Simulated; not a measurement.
ZrSi2: a bulk modulus from differences

The cell was found by a structure search, and a cell as deposited in COD relaxes into it.

The calculation used DFT PBE, scalar-relativistic, plane waves, PAW. Cutoff 420 eV, Γ-centred 8×8×8 mesh (6-atom cell), Gaussian smearing of 0.10 eV, no spin polarisation.

```
Zr Si
1.0
     1.84852   -7.39923    0.00000
     1.84852    7.39923    0.00000
     0.00000    0.00000    3.68552
Zr Si
2 4
Direct
  0.60535 0.39465 0.75000
  0.39465 0.60535 0.25000
  0.94700 0.05300 0.75000
  0.05300 0.94700 0.25000
  0.24998 0.75002 0.75000
  0.75002 0.24998 0.25000
```

The cell was set to several volumes, with shape and atoms relaxed at each where symmetry leaves them free. Pressure is positive in compression, and energies count from the lowest row. No row has a gap on its mesh.

```
row  V (Å³/atom)  P (GPa)  ΔE (meV/atom)
  1       14.787    20.18          114.1
  2       15.291    13.94           60.7
  3       15.795        ?              ?
  4       16.299     3.97            6.1
  5       16.803     0.00            0.0
  6       17.307    -3.43            5.5
  7       17.811    -6.38           21.1
  8       18.483    -9.70           55.1
```

Question: Find B = −V·ΔP/ΔV from rows 4 and 6 and from rows 1 and 2, and from the two its slope B′ and its value B0 at zero pressure.

Answer: Rows 4 and 6 give −(16.299 + 17.307)/2 × (-3.43 − (3.97))/(17.307 − 16.299) = 123.4 GPa at a mean pressure of 0.27 GPa. Rows 1 and 2 give −(14.787 + 15.291)/2 × (13.94 − (20.18))/(15.291 − 14.787) = 186.2 GPa at a mean pressure of 17.06 GPa. So B′ = (186.2 − 123.4)/(17.06 − (0.27)) = 3.74 and B0 = 123.4 − 3.74 × (0.27) = 122.4 GPa. A third-order Birch–Murnaghan fit to all the energies gives B0 = 122.8 GPa and B′ = 3.9.

Question: Estimate the pressure and energy of row 3.

Answer: From row 5, V0 = 16.803 × (1 + (0.00)/122.4) = 16.803 Å³/atom. Murnaghan's form P = (B0/B′)·[(V0/V)^B′ − 1] gives (122.4/3.74) × [(16.803/15.795)^3.74 − 1] = 8.52 GPa; the computed pressure is 8.58 GPa, so the estimate is off by -0.06 GPa. The work of compression from row 4, with the mean of the two pressures, gives ΔE = 6.1 + (8.52 + 3.97)/2 × (16.299 − 15.795)/160.2 × 1000 = 25.7 meV/atom (1 eV/Å³ = 160.2 GPa); the computed value is 25.6 meV/atom.

All volumes keep the k mesh of the relaxed cell. A later test with randomly moved atoms came back to the same energy, though modes that don't fit the test's cell weren't probed.

Wall-clock times with 6 atoms in the input, where recorded: PBE fixed-volume relaxation (7 runs), 62 to 98 s each; PBE cell relaxation (4 runs), 22 to 83 s each. They ran on one thread of Arm Neoverse V2. Launch command: `dft run input.yaml --threads 1 --pin off --max-ram 2560MiB --backend cpu --events-out ev --progress --plain --runs-dir out`. This isn't a like-for-like benchmark. The hosts were shared with other jobs. The program was a development build.
